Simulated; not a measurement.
Ti: how the free axis answers a strain

Ti, Fm-3m, a = 4.110 Å. This isn't the element's structure at ambient conditions. The program: r2SCAN, PAW, 500 eV, Γ-centred 18×18×12 mesh on 2 atoms, Gaussian smearing 0.10 eV; no spin polarisation. Series: biaxial strain in the a-b plane, c and atoms relaxed; x is the strain in per cent. The axes a, b, c are those of the computed cell (2.906, 2.906, 4.110 Å), along [1 1 0], [-1 1 0], [0 0 1] of the cell named above. y is the change of c in per cent of 4.110 Å.

```
x (%) y (%)
 -6.0      ?
 -4.0   6.32
 -2.0   3.06
  0.0   0.00
  2.0  -2.92
  4.0  -5.91
  6.0  -8.99
```

Q: Fit y = c1 x + c2 x² to the other rows, say what c1 measures, and predict the missing y.

A: Least squares on the rows shown. y = −1.534 x + 0.008001 x². With no stress along c, c1 = −2C12/C11 = -1.534. At −2 the volume would not change at all; a value this near to it means that the crystal resists a change of volume much more than one of shape. At x = -6.0 the fit asked for gives 9.49 %. The run gave 9.42 %, so the fit is 0.07 % too high, within the rms miss on the fitted rows (0.08 %).

Cost: 7 runs of about 7.9 core-minutes in all, on Intel Xeon 6975P-C (Granite Rapids) (shared hosts).